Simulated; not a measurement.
The calculation used DFT PBE, scalar-relativistic, plane waves, PAW. All cells share a 420 eV cutoff and Γ-centred k meshes spaced at most about 0.3 Å⁻¹ (about 0.25 or finer for metals, 2π included). No spin polarisation.

Each guess is relaxed in cell and atoms at zero pressure, on a coarse mesh first where it starts far from rest and then on a converged one. The steps can't lower the symmetry of the start, but it can rise. Energies are static (0 K, no zero-point motion).

This guess for BiTe isn't its lowest structure:

```yaml
crystal:
  lattice:
    - [3.94960, 0.00000, 0.00000]
    - [-1.97480, 3.42045, 0.00000]
    - [0.00000, 0.00000, 5.02690]
  atoms:
    - { symbol: Bi, position: [0.33333, 0.66667, 0.50000] }
    - { symbol: Te, position: [0.00000, 0.00000, 0.00000] }
```

Q: What does it relax into?

A: P-6m2 at 34.0 Å³/atom → P-6m2 (tungsten carbide type) at 33.1 Å³/atom. Conventional cell: a = 4.141 Å, c = 4.453 Å. Bi has 6 Te at 3.27 Å; Te is surrounded by 6 Bi at 3.27 Å.

Space group P-6m2 (No. 187). a = 4.141 Å, b = 4.141 Å, c = 4.453 Å, α = 90.00°, β = 90.00°, γ = 120.00°
```
atom  site  symmetry       x       y       z
  Bi    1b      -6m2  0.0000  0.0000  0.5000
  Te    1e      -6m2  0.6667  0.3333  0.0000
```

Q: Compare it with the lowest BiTe structure at this level.

A: It lies 203 meV/atom above the lowest of the 8 forms computed, a structure that the Crystallography Open Database (COD) lists. Space group P-3m1 (No. 164), trigonal, a = 4.481 Å, c = 25.073 Å. Around Bi on its first site lie 3 Te at 3.09 Å and 3 Te at 3.30 Å; Bi on its second site is surrounded by 6 Te at 3.11–3.28 Å; Bi on its third site has 3 Bi at 3.08 Å and 3 Te at 3.71 Å; around Te on its first site lie 3 Bi at 3.09 Å; 2 more sites not described. That form has 36.3 Å³/atom and no gap on its mesh, nor has the guess's end. Counting Te atoms around Bi (those within 1.25 times the shortest such distance or 1.15 times the sum of covalent radii; the shortest distance is added where it is long for a bond; a slash parts the counts of unlike sites), the guess's end has Bi 6 and the lowest form has Bi 3 from 3.7 Å/6.

No dispersion correction is applied, so the spacing and binding between layers, chains or molecules are poorly described (P-3m1), and this can change margins and order among such cells. Spin–orbit coupling, which can matter for Bi and Te, is left out. In P-6m2 an odd number of electrons in the primitive cell allows no gap without spin; a larger cell or a magnetic state could open one. Some structure types and database cells were kept out of the candidates from the start, so a known form may be missing.

The guess keeps its tungsten carbide topology on relaxing, flattening along c while the basal plane expands, and ends 203 meV/atom above the layered form. The likely reason is electron count and bond geometry. With equal amounts of Bi and Te, bismuth has electrons left over after forming Bi(III) telluride. The layered form can place them in Bi–Bi bonds, as the 3.08 Å contacts show, alongside telluride slabs resembling Bi2Te3. The guess has a single Bi site and no comparably short Bi–Bi contact, so the surplus probably enters Bi–Te antibonding bands. Its trigonal prisms also lack the collinear Te–Bi–Te links that suit p-orbital bonding in octahedral surroundings.

The denser packing of the guess doesn't make up for this. The larger volume of the layered form may reflect both its weakly bonded gaps and their overestimated width in PBE. Compression should favour the smaller cell, but the zero-pressure energies don't establish a high-pressure phase, nor does the relaxation show that the guess is stable against symmetry-breaking distortions.
